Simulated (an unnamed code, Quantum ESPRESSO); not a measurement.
This is a calculation of MnPt2 for the unnamed code. Atoms were shifted at random by some hundredths of an Å from the given cell, which wasn't relaxed again for these runs. The cell comes from a database or a generator and needn't be the stable form of this composition.

input.yaml

```yaml
crystal:
  lattice:
    - [2.8584044518, 0.0, 0.0]
    - [-1.4292022259, 2.4754508696, 0.0]
    - [0.0, 0.0, 6.532504]
  atoms:
    - { symbol: Pt, position: [0.668509, 0.349885, 0.315219] }
    - { symbol: Pt, position: [0.344933, 0.667978, 0.680705] }
    - { symbol: Mn, position: [-0.03084, -0.027615, -0.005846], spin: 4.0 }
kpoints:
  mp_grid: { grid: [11, 11, 4] }
scf:
  occupations: { method: fermi_dirac, width: 0.05 }
hamiltonian:
  xc: pbesol
  pseudopotentials: { kind: all_electron, lapw: { basis_error: 0.001 } }
magnetization:
  spin_polarized: true
output:
  forces: true
  stress: true
  eigenvalues: true
  populations: true
```

Potentials or basis: all-electron LAPW, scalar-relativistic.

The run is started by

```console
$ dft run input.yaml --threads 4 --pin off --max-ram 12288MiB --backend cpu --events-out ev --progress --plain --runs-dir out
```

**Question.** What does the same run look like in Quantum ESPRESSO 7.5? Potentials or basis there: GBRV 1.5 PBEsol, cutoff 612 eV.

**Answer.** As run (cutoffs and basis follow the program's own potentials, and thresholds, step limits or extra output files can differ):

pw.in

```
&CONTROL
  calculation = 'scf'
  prefix = 'pwscf'
  outdir = './tmp'
  pseudo_dir = './pseudo'
  tprnfor = .true.
  tstress = .true.
  disk_io = 'nowf'
/
&SYSTEM
  ibrav = 0
  nat = 3
  ntyp = 2
  ecutwfc = 45
  ecutrho = 360
  nbnd = 36
  occupations = 'smearing'
  smearing = 'fd'
  degauss = 0.00367493
  nspin = 2
  starting_magnetization(1) = 0
  starting_magnetization(2) = 0.2667
/
&ELECTRONS
  conv_thr = 6d-10
  electron_maxstep = 120
  mixing_beta = 0.3
/
ATOMIC_SPECIES
Pt   195.0840 pt_pbesol_v1.4.uspp.F.UPF
Mn    54.9380 mn_pbesol_v1.5.uspp.F.UPF
CELL_PARAMETERS angstrom
   2.8584044518    0.0000000000    0.0000000000
  -1.4292022259    2.4754508696    0.0000000000
   0.0000000000    0.0000000000    6.5325040000
ATOMIC_POSITIONS crystal
Pt     0.6685090000    0.3498850000    0.3152190000
Pt     0.3449330000    0.6679780000    0.6807050000
Mn    -0.0308400000   -0.0276150000   -0.0058460000
K_POINTS automatic
11 11 4 0 0 0
```

Potentials or basis: GBRV 1.5 PBEsol.

Launch:

```bash
$ OMP_NUM_THREADS=1 mpirun -n 2 pw.x -nk 2 -in pw.in > pw.out
```

Both were run:

|  | unnamed code | Quantum ESPRESSO |
| --- | --- | --- |
| Pressure | -9.0 GPa | -9.5 GPa |
| Largest force | 0.408 eV/Å | 0.407 eV/Å |
| Net moment | 4.52 μB per cell | 4.56 μB per cell |
| Absolute moment | 4.60 μB per cell | 4.65 μB per cell |

Where the unnamed code's input types no cutoff or centring, it takes its own default and a Γ-centred mesh.

The magnetic state is the one that the start led to; the real crystal's order can differ.

Pressure is positive in compression.

Wall time with 3 atoms in the input: PBEsol single point in the unnamed code, 4.3 min on 4 threads of Arm Neoverse V2. Time covers all that its run computed. The hosts were shared with other jobs. The unnamed code was a development build.
